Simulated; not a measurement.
The system is AgRhO2.

```xyz
4
Lattice="1.5592 0.9002 6.3331 -1.5592 0.9002 6.3331 0.0000 -1.8004 6.3331" Properties=species:S:1:pos:R:3 pbc="T T T"
Ag    0.0000    0.0000    0.0000
Rh    0.0000    0.0000    9.4997
O     0.0000    0.0000    2.1474
O     0.0000    0.0000   16.8520
```

The cell comes from a database or a generator and needn't be the stable form of this composition.

Program: an electronic-structure code. Alike in all runs: task single point; potentials or basis built-in PAW; cell as given.

Order these runs on this cell by their pressure, lowest first.
A. level r2SCAN+D3(BJ); spin SOC, no magnetisation; k mesh 7 × 7 × 7; cutoff (eV) 500; smearing gaussian 0.1 eV
B. level PBE; spin off; k mesh 10 × 10 × 10; cutoff (eV) 420; smearing gaussian 0.1 eV
C. level RPBE; spin off; k mesh 10 × 10 × 10; cutoff (eV) 420; smearing gaussian 0.02 eV

A (-8.6 GPa), B (-2.6 GPa), C (2.0 GPa).

Caveats: the PAW data sets come from PBE, with cores solved anew for the run's functional, which leaves a small shift of forces and pressure (some runs); the dispersion damping was fitted for another functional or another form of the correction (some runs).

Wall times with 4 atoms in the input: PBE single point, 3.2 s; RPBE single point, 3.6 s; r2SCAN+D3(BJ) single point with spin-orbit coupling, 36 s. They ran on 2 threads of Arm Neoverse V2. The times give a sense of scale, and aren't a controlled comparison. The hosts were shared with other jobs. The program was a development build.
